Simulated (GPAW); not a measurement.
Nd:

```xyz
2
Lattice="3.6570 0.0000 0.0000 -1.8285 3.1671 0.0000 0.0000 0.0000 5.9020" Properties=species:S:1:pos:R:3 pbc="T T T"
Nd    1.8285    1.0557    4.4265
Nd    0.0000    2.1114    1.4755
```

This isn't the form of Nd at room conditions, which is double hcp.

| Item | Value |
| --- | --- |
| Program | GPAW 26.7.0 |
| Task | relaxation of cell and atoms |
| Functional | PBE |
| Dispersion | D3(BJ) |
| Potentials or basis | GPAW PAW data sets (gpaw-data 1.2.1) |
| Cutoff | 800 eV |
| Basis | pw |
| k mesh | 5 × 5 × 3 |
| Occupations | fermi-dirac, width 0.05 eV |
| Spin | collinear spin, ferromagnetic start |
| Starting moments | [3.0, 3.0] μB |

At the start: pressure -2.3 GPa; volume 34.18 Å³/atom.

How do energy, volume and symmetry change on relaxing?

Over 6 steps the energy falls by 40.0 meV/atom and the volume is 30.12 Å³/atom (-11.9 %); space group P6_3/mmc (No. 194, to 0.05 Å); moment 7.90 μB per cell.

Step by step:
| step | energy change (eV) | largest force (eV/Å) | pressure (GPa) | volume (Å³) |
| --- | --- | --- | --- | --- |
| 1 | 0.0000 | 0.0000 | -2.32 | 68.36 |
| 2 | -0.0113 | 0.0000 | -2.16 | 67.63 |
| 3 | -0.0785 | 0.0000 | 0.20 | 60.01 |
| 4 | -0.0777 | 0.0000 | -0.03 | 60.58 |
| 5 | -0.0778 | 0.0000 | -0.03 | 60.56 |
| 6 | -0.0800 | 0.0000 | 0.02 | 60.25 |

Final structure:
```cif
data_structure
_symmetry_space_group_name_H-M 'P 1'
_symmetry_Int_Tables_number 1
_cell_length_a 3.5189
_cell_length_b 3.5189
_cell_length_c 5.6184
_cell_angle_alpha 90.000
_cell_angle_beta 90.000
_cell_angle_gamma 120.000
_cell_volume 60.25
loop_
_atom_site_label
_atom_site_type_symbol
_atom_site_fract_x
_atom_site_fract_y
_atom_site_fract_z
_atom_site_occupancy
Nd1 Nd 0.66667 0.33333 0.75000 1
Nd2 Nd 0.33333 0.66667 0.25000 1
```

Caveat: the k mesh is coarse (spacing up to 0.40 Å⁻¹), so the values aren't converged; one-centre terms of the f shell are cut off; the magnetic or orbital state may not be the lowest; each step starts from the last one's moments, so a moment once lost doesn't come back; the real-space grid changes only in steps as the cell moves; the volume moved by -12 % from the deposited cell, more than functionals usually miss; pairwise dispersion overbinds metals, which lowers pressure and volume.

Time and hardware: the PBE+D3(BJ) cell relaxation behind this (2 atoms in its input) needed 7.8 min of wall time on one thread of Arm Neoverse V1. The host was shared with other jobs.
